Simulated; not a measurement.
**Cs: relativistic levels of theory**

Aim: hold the cell of Cs and change the physics step by step: no relativity; spin-orbit coupling on, functional pbe; point nuclei; inner shells corrected to Dirac's equation.

Computed with an electronic-structure code (DFT, at the level named in each step, unless a step's input says otherwise).

1 further run of the same task is left out (it didn't finish).

## 1. The starting structure

The structure is cubic, space group Im-3m (No. 229). The conventional cell has a = 6.257 Å, b = 6.257 Å, c = 6.257 Å, α = 90.00°, β = 90.00°, γ = 90.00°.

Coordinates:

```
Cs
1.0
    -3.12847    3.12847    3.12847
     3.12847   -3.12847    3.12847
     3.12847    3.12847   -3.12847
Cs
1
Direct
  0.00000 0.00000 0.00000
```

The cell is one relaxed in the Materials Project, used as it stands.

## 2. No relativity, r²SCAN, LAPW

input.yaml

```yaml
crystal:
  lattice:
    - [-3.1284650614, 3.1284650614, 3.1284650614]
    - [3.1284650614, -3.1284650614, 3.1284650614]
    - [3.1284650614, 3.1284650614, -3.1284650614]
  atoms:
    - { symbol: Cs, position: [0.0, 0.0, 0.0] }
kpoints:
  mp_grid: { grid: [9, 9, 9] }
  band_path:
    path:
      - [0.0, 0.0, 0.0]
      - [0.5, -0.5, 0.5]
      - [0.0, 0.0, 0.5]
      - [0.0, 0.0, 0.0]
      - [0.25, 0.25, 0.25]
      - [0.5, -0.5, 0.5]
      - [0.25, 0.25, 0.25]
      - [0.0, 0.0, 0.5]
    npoints: 5
scf:
  occupations: { method: fermi_dirac, width: 0.03 }
hamiltonian:
  xc: r2scan
  pseudopotentials:
    kind: all_electron
    lapw: { basis_error: 0.001 }
    relativity: none
output:
  forces: true
  stress: true
  eigenvalues: true
```

Run with:

```sh
> dft run input.yaml --threads 1 --pin off --max-ram 2048MiB --backend cpu --events-out ev --progress --plain --runs-dir out
```

## 3. Spin-orbit coupling on, PBE, LAPW

input.yaml: that of step 2 with these lines changed.

```diff
@@ -23,7 +23,4 @@
 hamiltonian:
-  xc: r2scan
-  pseudopotentials:
-    kind: all_electron
-    lapw: { basis_error: 0.001 }
-    relativity: none
+  xc: pbe
+  pseudopotentials: { kind: all_electron, lapw: { basis_error: 0.001 } }
 output:
@@ -32 +29,4 @@
   eigenvalues: true
+magnetization:
+  noncollinear: true
+  spin_orbit: true
```

## 4. Spin-orbit coupling on, PBE, PAW

input.yaml: that of step 3 with these lines changed.

```diff
@@ -24,3 +24,3 @@
   xc: pbe
-  pseudopotentials: { kind: all_electron, lapw: { basis_error: 0.001 } }
+  pseudopotentials: { kind: paw_fr }
 output:
@@ -29,2 +29,7 @@
   eigenvalues: true
+  efg: { contact_densities: true }
+  write_density: true
+  write_potential: true
+  elf: true
+  volumetric_format: npy
 magnetization:
```

## 5. Point nuclei, r²SCAN, LAPW

input.yaml

```yaml
crystal:
  lattice:
    - [-3.1284650614, 3.1284650614, 3.1284650614]
    - [3.1284650614, -3.1284650614, 3.1284650614]
    - [3.1284650614, 3.1284650614, -3.1284650614]
  atoms:
    - { symbol: Cs, position: [0.0, 0.0, 0.0] }
kpoints:
  mp_grid: { grid: [9, 9, 9] }
scf:
  occupations: { method: fermi_dirac, width: 0.03 }
hamiltonian:
  xc: r2scan
  pseudopotentials:
    kind: all_electron
    lapw: { basis_error: 0.001 }
    nuclear_model: point
output:
  forces: true
  stress: true
  eigenvalues: true
```

## 6. Point nuclei, r²SCAN, crystal datasets

input.yaml: that of step 5 with these lines changed.

```diff
@@ -13,6 +13,3 @@
   xc: r2scan
-  pseudopotentials:
-    kind: all_electron
-    lapw: { basis_error: 0.001 }
-    nuclear_model: point
+  pseudopotentials: { kind: all_electron, datasets: crystal, nuclear_model: point }
 output:
@@ -21 +18,2 @@
   eigenvalues: true
+  efg: { contact_densities: true }
```

## 7. Inner shells corrected to Dirac's equation, r²SCAN, LAPW

input.yaml: that of step 6 with these lines changed.

```diff
@@ -13,3 +13,6 @@
   xc: r2scan
-  pseudopotentials: { kind: all_electron, datasets: crystal, nuclear_model: point }
+  pseudopotentials:
+    kind: all_electron
+    lapw: { basis_error: 0.001 }
+    dirac_shells: { Cs: ["3p", "3d"] }
 output:
@@ -18,2 +21 @@
   eigenvalues: true
-  efg: { contact_densities: true }
```

(Steps that only read results are left out.)

What does the calculation give? Wanted: pressure, no relativity, r²SCAN, LAPW; pressure, spin-orbit coupling on, PBE, LAPW; pressure, point nuclei, r²SCAN, LAPW; pressure, inner shells corrected to Dirac's equation, r²SCAN, LAPW.

**Answer**, as computed:

| quantity | value |
| --- | --- |
| pressure, no relativity, r²SCAN, LAPW | 0.13 GPa |
| pressure, spin-orbit coupling on, PBE, LAPW | -0.09 GPa |
| pressure, point nuclei, r²SCAN, LAPW | 0.01 GPa |
| pressure, inner shells corrected to Dirac's equation, r²SCAN, LAPW | 0.01 GPa |

The spin-orbit runs use PBE, the others r²SCAN, so they don't compare across. Going from no relativity to the scalar-relativistic run with point nuclei moves the pressure by -0.12 GPa; the heaviest element has Z = 55. With spin-orbit coupling, PAW lies less than 0.01 GPa from LAPW in pressure.

Time and hardware: 6 timed runs behind this took 2.3 to 23 s of wall time each (median 7.8 s), on one thread of Arm Neoverse V2. The hosts were shared with other jobs. The program was a development build.
